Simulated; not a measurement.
# Zone-centre phonons of WO₃ at 18 GPa: input and output

Method: DFT PBE, scalar-relativistic, plane waves, PAW.

Launched with:
```bash
dft run input.yaml --threads 1 --pin off --max-ram 3072MiB --backend cpu --events-out ev --progress --plain --runs-dir out
```

Input (bare energies are in eV):
```yaml
crystal:
  lattice:
    - [3.7422181918, 0.0, 0.0]
    - [0.0, 3.7422181918, 0.0]
    - [0.0, 0.0, 3.7422181918]
  atoms:
    - { symbol: W, position: [0.0, 0.0, 0.0] }
    - { symbol: O, position: [0.0, 0.0, 0.5] }
    - { symbol: O, position: [0.0, 0.5, 0.0] }
    - { symbol: O, position: [0.5, 0.0, 0.0] }
basis:
  ecutwfc: 420
kpoints:
  mp_grid: { grid: [8, 8, 8] }
hamiltonian:
  xc: pbe
scf:
  occupations: { method: fixed }
output:
  eigenvalues: true
phonons:
  method: dfpt
  dielectric: true
  rigid_motions: translations
  eigenvectors: true
```

The end of the output:
```
--- Phonons (Γ-DFPT): 3 representative perturbations + reference, on 170 of 512 k-points (Σ response iterations 9) ---
  k mesh reduced under 2 symmetry operations, with k and −k counted as one. Each operation leaves every solved perturbation unchanged. A smaller set is not considered because the run solves the response ...
  ASR residual: 1.597e-3 → 0.000e0 eV/Å²; symmetrization residual: 4.788e-6 eV/Å²
  ASR residual per site (eV/Å²): 1.59e-3 1.60e-3 1.60e-3 1.60e-3
  Γ frequencies (cm⁻¹): -244.15 -244.15 -244.15 0.00 0.00 0.00 165.54 165.54 165.54 658.06 658.06 658.06
  ε∞ (high-frequency dielectric tensor):
        8.535125     0.000000     0.000000
        0.000000     8.535125     0.000000
        0.000000     0.000000     8.535125
  softest optical mode at Γ: -244.15 cm⁻¹; the repairs (sum rule, projections) moved no ω² at Γ by more than (5.30 cm⁻¹)²
  Born effective charges Z* (e; rows j = field, columns β = displacement):
    site 0:
        12.96124    0.00000    0.00000
        -0.00000   12.96124    0.00000
        -0.00000    0.00000   12.96124
    site 1:
        -1.74875    0.00000    0.00000
        -0.00000   -1.74875    0.00000
         0.00000    0.00000   -9.46374
    site 2:
        -1.74875    0.00000    0.00000
         0.00000   -9.46374    0.00000
        -0.00000    0.00000   -1.74875
    site 3:
        -9.46374   -0.00000   -0.00000
        -0.00000   -1.74875    0.00000
        -0.00000    0.00000   -1.74875
  Z* charge neutrality: 3.611e-3 e pre-enforcement
  solved inside a basis spanned on kpoints, on 12×12×12 k-points, its susceptibility summed on 16×16×16: ε∞ is read to err by 3.7e-2, Z* by 1.0e-1 e (field_mesh: kpoints solves on kpoints); Z* is corrected for ...
  optical modes at Γ without the LO–TO term, one row a degenerate level:
      ω (cm⁻¹) modes IR ((D/Å)²/amu)
       -244.15      3           256.0727
        165.54      3             0.0000
        658.06      3           221.0837
  optical modes at Γ + LO–TO along q̂ = [1.0000, 0.0000, 0.0000]:
      ω (cm⁻¹) modes IR ((D/Å)²/amu)
       -244.15      2           170.7152
        165.54      3             0.0000
        359.36      1            13.7711
        658.06      2           147.3891
       1001.35      1           145.2810
  optical modes at Γ + LO–TO along q̂ = [0.0000, 1.0000, 0.0000]:
      ω (cm⁻¹) modes IR ((D/Å)²/amu)
       -244.15      2           170.7152
        165.54      3             0.0000
        359.36      1            13.7711
        658.06      2           147.3891
       1001.35      1           145.2810
  optical modes at Γ + LO–TO along q̂ = [0.0000, 0.0000, 1.0000]:
      ω (cm⁻¹) modes IR ((D/Å)²/amu)
       -244.15      2           170.7152
        165.54      3             0.0000
        359.36      1            13.7711
        658.06      2           147.3891
       1001.35      1           145.2810
```

Time: 110 s on 1 thread of Intel(R) Xeon(R) Platinum 8259CL CPU @ 2.50GHz (Skylake/Cascade Lake), on a shared host, peak memory 0.92 GiB.

Spin–orbit coupling is left out, which matters for heavy elements. Other phases may be more stable at this pressure. The run warned that the force constants aren't converged on this k mesh, so the frequencies and all that is formed from them are rough. The bands were filled as in an insulator; under compression the gap may have closed between mesh points.

Negative frequencies stand for imaginary ones: the cell is unstable against these modes.

This form isn't the usual stable structure of the compound at low pressure.